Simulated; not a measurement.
**SiTe2: course of a relaxation**

The calculation used DFT r2SCAN, scalar-relativistic, plane waves, PAW. (500 eV cutoff, 6×6×6 k-mesh, Gaussian smearing of 0.01 eV, no spin polarisation)

What was changed in SiO2: O → Te on all its sites, cell and atoms relaxed.

Command:

```bash
dft run input.yaml --threads 2 --pin off --max-ram 5120MiB --backend cpu --events-out ev --progress --plain --runs-dir out
```

Input:

```yaml
crystal:
  lattice:
    - [5.7006430138, 3.2912677786, 3.865020448]
    - [-5.7006430138, 3.2912677786, 3.865020448]
    - [0.0, -6.5825355572, 3.865020448]
  atoms:
    - { symbol: Si, position: [0.7124665928, 0.2875334072, 0.5] }
    - { symbol: Si, position: [0.5, 0.7124665928, 0.2875334072] }
    - { symbol: Si, position: [0.2875334072, 0.5, 0.7124665928] }
    - { symbol: Te, position: [0.2730317675, 0.7269682325, 0.5] }
    - { symbol: Te, position: [0.5, 0.2730317675, 0.7269682325] }
    - { symbol: Te, position: [0.7269682325, 0.5, 0.2730317675] }
    - { symbol: Te, position: [0.0, 0.2920970753, 0.7079029247] }
    - { symbol: Te, position: [0.7079029247, 0.0, 0.2920970753] }
    - { symbol: Te, position: [0.2920970753, 0.7079029247, 0.0] }
basis:
  ecutwfc: 500
kpoints:
  mp_grid: { grid: [6, 6, 6] }
hamiltonian:
  xc: r2scan
scf:
  occupations: { method: gaussian, width: 0.01 }
output:
  forces: true
  stress: true
  eigenvalues: true
relax:
  adjacent_minimum: "off"
  f_tol: 0.01
  max_steps: 60
  cell: { stress_tol: 0.1 }
```

F is the free energy. Steps run on the plane waves of an earlier cell, but the last one, and at times one on the way, on a freshly chosen basis, so a repeated geometry can differ a little in energy.

Steps:

```csv
step,F − F(1) (eV),largest force component (eV/Å),V (Å³/atom),P (GPa)
1,0.0000,0.043,48.345,-0.02
2,-0.0001,0.042,48.274,0.00
3,-0.0005,0.004,48.226,0.00
4,-0.0005,0.004,48.226,0.00
```

Relaxed structure:

```cif
data_structure
_symmetry_space_group_name_H-M 'P 1'
_symmetry_Int_Tables_number 1
_cell_length_a 7.6259
_cell_length_b 7.6259
_cell_length_c 7.6259
_cell_angle_alpha 96.563
_cell_angle_beta 96.563
_cell_angle_gamma 96.563
_cell_volume 434.03
loop_
_atom_site_label
_atom_site_type_symbol
_atom_site_fract_x
_atom_site_fract_y
_atom_site_fract_z
_atom_site_occupancy
Si1 Si 0.71310 0.28690 0.50000 1
Si2 Si 0.50000 0.71310 0.28690 1
Si3 Si 0.28690 0.50000 0.71310 1
Te1 Te 0.27279 0.72721 0.50000 1
Te2 Te 0.50000 0.27279 0.72721 1
Te3 Te 0.72721 0.50000 0.27279 1
Te4 Te 0.00000 0.29145 0.70855 1
Te5 Te 0.70855 0.00000 0.29145 1
Te6 Te 0.29145 0.70855 0.00000 1
```

Symmetry: R32, No. 155, trigonal system. The conventional cell has a = 11.384 Å, b = 11.384 Å, c = 11.601 Å, α = 90.00°, β = 90.00°, γ = 120.00°. Si (site symmetry 2) has 4 Te at 2.51 to 2.55 Å as nearest neighbours. Te (site symmetry 2) has 2 Si at 2.51 Å as nearest neighbours. Te (site symmetry 2) has 2 Si at 2.55 Å as nearest neighbours.

The run converged. Time: 3.8 min on 2 threads of Oxide Virtual Turin-like Processor (Zen 5), on a shared host, peak memory 1.9 GiB.